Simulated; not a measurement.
Generalised stacking fault in GaSe

Theory: DFT PBEsol, scalar-relativistic, plane waves, PAW. The runs took a 420 eV cutoff, a Γ-centred 8×8×2 mesh and Gaussian smearing (0.05 eV). No spin polarisation. Energies are free energies at this smearing, counted from the undisturbed cell; pressure is positive in compression.

Reference structure (relaxed at this level):

```xyz
8
Lattice="-3.7456 0.0000 0.0000 -1.8728 -3.2438 0.0000 0.0000 0.0000 16.3841" Properties=species:S:1:pos:R:3 pbc="T T T"
Ga   -1.8728   -1.0813    2.8800
Ga   -3.7456   -2.1625   11.0720
Ga   -1.8728   -1.0813    5.3120
Ga   -3.7456   -2.1625   13.5041
Se   -1.8728   -1.0813    9.8991
Se   -3.7456   -2.1625    1.7071
Se   -1.8728   -1.0813   14.6770
Se   -3.7456   -2.1625    6.4849
```

The cell holds layers and no dispersion correction was added, so their binding is poorly described.

The cut lies on the cell's a–b face, a (0 0 1) plane (indices in the standard cell, whose axes needn't be the Cartesian ones shown) of area 12.15 Å², between layers 3.41 Å apart. Vector c is tilted by f times 1·a + 0·b (length 3.746 Å) with the atoms' Cartesian places fixed: one unrelaxed fault a cell.

| f | γ (mJ/m²) | shear traction, the slope of γ along the slip (GPa) | gap on the mesh (eV) |
| --- | --- | --- | --- |
| 0.0000 | 0 | 0.0 | 1.06 |
| 0.1000 | 4 | 0.2 | 1.05 |
| 0.2000 | 15 | 0.4 | 1.04 |
| 0.3000 | 30 | 0.4 | 1.02 |
| 0.4000 | 42 | 0.3 | 1.01 |
| 0.5000 | 47 | 0.0 | 1.01 |

By symmetry 0.6000 repeats 0.4000, 0.8000 repeats 0.2000, 0.7000 repeats 0.3000, 0.9000 repeats 0.1000 in energy, with the opposite slope along the path.

Cost: 6 runs of about 3 core-minutes in all, on Intel Xeon (Skylake/Cascade Lake) (shared hosts).